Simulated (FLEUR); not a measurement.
Runs of FLEUR MaX-R8.1 (later development tree) on SiO2. It takes space group P4_2/mnm (No. 136, tetragonal). The conventional cell has a = 4.233 Å, b = 4.233 Å, c = 2.693 Å, α = 90.00°, β = 90.00°, γ = 90.00°. Si (site symmetry mmm) is surrounded by 6 O at 1.78 to 1.84 Å. O (site symmetry m2m) is surrounded by 3 Si at 1.78 to 1.84 Å. The cell comes from a database or a generator and needn't be the stable form of this composition.

| task | level | gmax | muffin-tin radii | max iterations | mixer history | density convergence | kmax | gap on the mesh (eV) |
| --- | --- | --- | --- | --- | --- | --- | --- | --- |
| band structure | LDA | 18.3 1/bohr | Si 1.66, O 1.44 bohr | 60 | 15 | 1e-05 me/bohr^3 | 5.9 1/bohr | 5.02 |
| single point | PBEsol | 18.6 1/bohr | Si 1.63, O 1.41 bohr | 60 | 15 | 1e-05 me/bohr^3 | 6.01 1/bohr | 5.00 |
| band structure | r2SCAN | 18.3 1/bohr | Si 1.66, O 1.44 bohr | 80 | 30 | 0.0001 me/bohr^3 | 5.9 1/bohr | (a) |
| band structure | PBEsol | 18.3 1/bohr | Si 1.66, O 1.44 bohr | 60 | 15 | 1e-05 me/bohr^3 | 5.9 1/bohr | 5.00 |

Alike in all rows: potentials or basis all-electron, FLAPW; no spin polarisation; cell as given; k mesh 6 × 6 × 10; smearing fermi-dirac 0.05 eV.

**Question.** Estimate the missing entries.

**Answer.** (a) 5.99.

Caveats: the meta-GGA is that of a development version, with a GGA for the radial functions and cores and without core tails (some runs).

A k mesh can miss the band edges.

Not every run made on this cell is shown here.

Wall time of the runs with 6 atoms in the input: r2SCAN band structure, 1.9 min; PBEsol band structure, 2 min; LDA band structure, 3 min; PBEsol single point, 6.8 min. They ran on 4 MPI ranks of various Arm Neoverse and Intel Xeon processors. Launch command of the longest: `inpgen -f crystal.txt -profile fastHighL; mpirun -n 4 fleur_MPI -pe_per_kpt 1`. This isn't a like-for-like benchmark. The hosts were shared with other jobs, which can slow a run.
